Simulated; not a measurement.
Debugging a cleavage or sliding curve of SnPbO3, space group Pm-3m (unnamed code's Python interface).

Script `snpbo3_cleave.py`:
```python
"""Pulling the layers of SnPbO3 apart."""

from dataclasses import dataclass

import dft
import numpy as np


@dataclass(frozen=True)
class RunConfig:
    functional: str = "pbesol"
    vdw: str = "d3bj"
    smearing: str = "cold"
    width_ev: float = 0.05
    cutoff_ev: int = 510
    tolerance: float = 1e-08
    max_iterations: int = 80
    kgrid: tuple[int, ...] = (4, 4, 4)


opts = RunConfig()

vectors0 = np.array([
    [4.127671, 0.0, 0.0],
    [0.0, 4.127671, 0.0],
    [0.0, 0.0, 4.127671],
])
sites = [
    ("Sn", (0.5, 0.5, 0.5)),
    ("Pb", (0.0, 0.0, 0.0)),
    ("O", (0.5, 0.5, 0.0)),
    ("O", (0.5, 0.0, 0.5)),
    ("O", (0.5, 0.5, 0.5)),
]


def make_crystal(cell):
    crystal = dft.Crystal(lattice=dft.Lattice.of(cell))
    for symbol, position in sites:
        crystal = crystal.atom(symbol, position)
    return crystal

block = make_crystal(vectors0).supercell(1, 1, 1).resolved()
cell0 = np.array(block.lattice.vectors)
xyz = np.array([site.position for site in block.sites]) @ cell0
normal = np.cross(cell0[0], cell0[1])
area = np.linalg.norm(normal)
normal *= np.sign(normal @ cell0[2]) / area
# the atoms stay where they are; only the third vector changes
energies = []
for amount in [0, 1.0, 2.0, 3.0, 5.0]:
    cell = cell0.copy()
    cell[2] += amount * normal
    moved = dft.Crystal(lattice=dft.Lattice.of(cell))
    for site, fraction in zip(block.sites, xyz @ np.linalg.inv(cell)):
        moved = moved.atom(site.symbol, fraction)
    calculation = (
        moved.calculation()
        .functional(opts.functional, dispersion=opts.vdw)
        .occupations(opts.smearing, width=opts.width_ev)
        .basis(opts.cutoff_ev)
        .scf(tolerance=opts.tolerance, max_iterations=opts.max_iterations)
        .kpoints(*opts.kgrid)
    )
    energies.append(calculation.run().report["free_energy_ev"])
    print(f"gap {amount:4.2f} A: {(energies[-1] - energies[0]) / area * 16.02177:8.4f} J/m^2")
```

```console
$ python snpbo3_cleave.py
Traceback (most recent call last):
  File "snpbo3_cleave.py", line 65, in <module>
    energies.append(calculation.run().report["free_energy_ev"])
                    ~~~~~~~~~~~~~~~^^
  ...
dft.RefusalError: atoms 0 (Sn) and 4 (O) coincide: fractional positions [0.5, 0.5, 0.5] and [0.5, 0.5, 0.5] are 0.00e0 Å apart, within the symmetry tolerance 1e-5 (fractional) on every axis — remove the duplicate or separate the sites (indices count the expanded atom list at the failing check: the typed cell's during the `space_group:` round-trip, otherwise the final one with `supercell:` and `defects:` applied)
```
(Library frames cut from the traceback.)

What is wrong, and how is it mended?

The fault: two atoms stand on one site, or all but. The change:

```diff
--- before
+++ after
@@ -32,3 +32,3 @@
     ("O", (0.5, 0.0, 0.5)),
-    ("O", (0.5, 0.5, 0.5)),
+    ("O", (0.0, 0.5, 0.5)),
 ]
```

With that change:

```console
$ python snpbo3_cleave.py
gap 0.00 A:   0.0000 J/m^2
gap 1.00 A:   1.6045 J/m^2
gap 2.00 A:   2.2583 J/m^2
gap 3.00 A:   2.4692 J/m^2
gap 5.00 A:   2.6052 J/m^2
```

Spin-orbit coupling, left out here, can change this gap by several tenths of an eV, and inverted bands can meet off the mesh. The structure comes from a database of computed cells and needn't be a stable or known phase. Gaps and levels are Kohn-Sham values on a finite set of k-points, without spin-orbit coupling. The atoms are held rigidly, so these energies lie above those of relaxed faces or faults. Timing: 27 s on 1 thread of Arm Neoverse V1, with other jobs on the host, peak memory 0.48 GiB.

(Lines on the test bed's own set-up are left out of the output.)
